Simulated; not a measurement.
I:

```
I
1.0
     2.53835   -3.70662    0.00000
     2.53835    3.70662    0.00000
    -1.62087    0.00000    2.38110
I
1
Direct
  0.50000 0.50000 0.50000
```

```yaml
Program: an electronic-structure code
Task: relaxation of cell and atoms
Functional: PBE
Potentials_or_basis: all-electron LAPW, scalar-relativistic
Basis_error_allowed: 0.001 eV/atom
k_mesh: 7 × 7 × 11
Occupations: fermi-dirac, width 0.05 eV
Spin: no spin polarisation
```

At the start: volume 44.81 Å³/atom.

Question: How do energy, volume and symmetry change on relaxing?

Answer: Over 13 steps the energy falls by 19.0 meV/atom and the volume is 55.53 Å³/atom (+23.9 %); space group C2/m (No. 12, to 0.05 Å).

The path:
```tsv
step	energy change (eV)	largest force (eV/Å)	volume (Å³)
1	0.0000	0.0000	44.81
2	-0.0084	0.0000	46.75
3	-0.0119	0.0000	48.34
4	-0.0161	0.0000	50.44
5	-0.0178	0.0000	52.77
6	-0.0184	0.0000	54.32
7	-0.0185	0.0000	55.12
8	-0.0187	0.0000	55.75
9	-0.0188	0.0000	56.23
10	-0.0189	0.0000	56.21
11	-0.0190	0.0000	55.88
12	-0.0190	0.0000	55.53
13	-0.0190	0.0000	55.53
```

Final structure:
```yaml
crystal:
  lattice:
    - [2.62967, -4.39803, 0.01416]
    - [2.62967, 4.39803, 0.01416]
    - [-1.66591, 0.00000, 2.39183]
  atoms:
    - { symbol: I, position: [0.50000, 0.50000, 0.50000] }
```

Caveat: the volume moved by over 15 %; an odd number of electrons without spin polarisation forces a metal; a magnetic or distorted state may lie lower.

The PBE cell relaxation behind this needed 2.1 min (wall time) on one thread of Arm Neoverse V2, with a peak memory of 0.43 GiB. Launch command: `dft run input.yaml --threads 1 --pin off --max-ram 3072MiB --backend cpu --events-out ev --progress --plain --runs-dir out`. The host was shared, so the time is rough. The program was a development build.
